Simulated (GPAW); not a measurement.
Runs of GPAW 26.7.0 on TiSe. It takes space group P4/nmm (No. 129, tetragonal). Conventional cell: a = 4.178 Å, b = 4.178 Å, c = 5.984 Å, α = 90.00°, β = 90.00°, γ = 90.00°. Se (site symmetry 4mm) is surrounded by 4 Ti at 2.53 Å. Around Ti (site symmetry -4m2) lie 4 Se at 2.53 Å. The cell comes from a database or a generator and needn't be the stable form of this composition.

```tsv
task	level	potentials or basis	U	cell	k mesh	cutoff (eV)	maxiter	convergence	optimizer	fmax	max steps	gap on the mesh (eV)	pressure (GPa)	relaxed volume (Å³/atom)	largest force (eV/Å)
single point	LDA	the program's PAW data sets (release 1.2.1) made for this functional, pw	-	as given	5 × 5 × 4	450	120	default	-	-	-	none	-5.1	-	(a)
single point	PBEsol	PAW data sets generated in the run's folder for this functional, pw	-	as given	7 × 7 × 5	600	150	-	-	-	-	none	-2.9	-	0.30
relaxation of cell and atoms	PBEsol+D4	PAW data sets generated in the run's folder for this functional, pw	-	relaxed	5 × 5 × 4	600	150	density=1e-05 forces=0.0001	BFGS	0.02 eV/Å	60	none	0.0	21.09	-
relaxation of cell and atoms	PBEsol+D3(BJ)+ATM	PAW data sets generated in the run's folder for this functional, pw	-	relaxed	5 × 5 × 4	600	150	density=1e-05 forces=0.0001	BFGS	0.02 eV/Å	60	none	-0.1	(b)	0.02
band structure	PBEsol+U	PAW data sets generated in the run's folder for this functional, pw	Ti d U = 2 eV	as given	6 × 6 × 4	600	150	-	-	-	-	-	-1.9	-	0.07
```

Alike in all rows: no spin polarisation; smearing fermi-dirac 0.05 eV.

Estimate the missing entries.

(a) 0.59; (b) 19.81.

Caveats: this functional lacks dispersion, which binds the layers, so the pressure and a relaxed spacing across them are unreliable (some runs); the real-space grid changes only in steps as the cell moves (some runs); the volume moved by over 15 % at a fixed basis, so the end points are rough (some runs); the cutoff is short for stress and forces, so pressures can be off by a GPa or more (some runs); U without spin polarisation on a metal has little footing (some runs).

A k mesh can miss the band edges, and the runs leave out spin-orbit coupling on Se.

A gap of «none» marks a metal or a gap under the smearing width.

Not every run made on this cell is shown here.

Timing: 5 timed runs behind this (inputs of 4 atoms) took 27 s to 3.8 min of wall time each (median 2.8 min), on one thread of various AMD EPYC and Arm Neoverse processors. Among them: LDA single point, 27 s; PBEsol single point, 64 s; PBEsol+D4 cell relaxation, 3 min; PBEsol+U band structure, 3.8 min. Each time covers all that its run computed. The hosts were shared, so the times are rough.
